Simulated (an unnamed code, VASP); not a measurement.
# NiO2: VASP beside the unnamed code

```xyz
3
Lattice="2.4048 -1.3880 0.0000 2.4048 1.3880 0.0000 -1.5856 0.0000 4.4641" Properties=species:S:1:pos:R:3 pbc="T T T"
Ni    0.0000    0.0000    0.0000
O     0.0408    0.0000    3.4329
O     3.1831    0.0000    1.0312
```

Change from the starting cell: volume scaled by 0.96.

Alike in both runs: task single point; functional PBE; k mesh 11 × 11 × 6; occupations fermi-dirac, width 0.05 eV; collinear spin, ferromagnetic start.

```csv
,VASP,unnamed code
version,VASP 6.6.1,unnamed code
potentials or method,"VASP PAW PBE potentials, release 64 (Ni, O)",unnamed-code PAW
plane-wave cutoff (eV),520,420
valence electrons in the cell,22,30
```

|  | VASP | unnamed code | unnamed code less VASP |
| --- | --- | --- | --- |
| gap on the k mesh at the Fermi level (eV) | 0.75 | 0.79 | +0.031 |
| least direct gap on the mesh (eV) | 0.92 | 0.94 | +0.030 |
| pressure (GPa) | -2.5 | -3.1 | -0.66 |
| largest component of the traceless stress (GPa) | 6.73 | 6.65 | -0.079 |
| rms of the force components (eV/Å) | 0.608 | 0.648 | +0.0399 |
| net moment per atom (μB) | 0.00 | 0.00 | 0.000 |

Atom by atom the forces differ by 0.041 eV/Å (rms over components). The two sets of potentials don't hold the same shells in valence.

Caveats: forces of over 1 eV/Å show positions far from the minimum, so gaps and moduli don't describe the material at rest; an odd mesh through Γ misses points on the zone boundary, where band edges often lie (VASP); odd divisions of the mesh miss points on the zone boundary, where band edges often lie, so the gap on the mesh can be too wide (unnamed code); the pressure holds a Pulay correction of +0.9 GPa for the finite cutoff (unnamed code); the starting moments weren't kept (unnamed code).

Cost of the runs:

- unnamed code: 13 s of wall time on 2 threads of an Intel Xeon at 2.7 GHz, started by `dft run input.yaml --threads 2 --pin off --max-ram 5120MiB --backend cpu --events-out ev --progress --plain --runs-dir out`.

Each run was timed once on a host shared with other jobs, which can slow it. A time includes anything else that the run computed. The unnamed code was a development build.
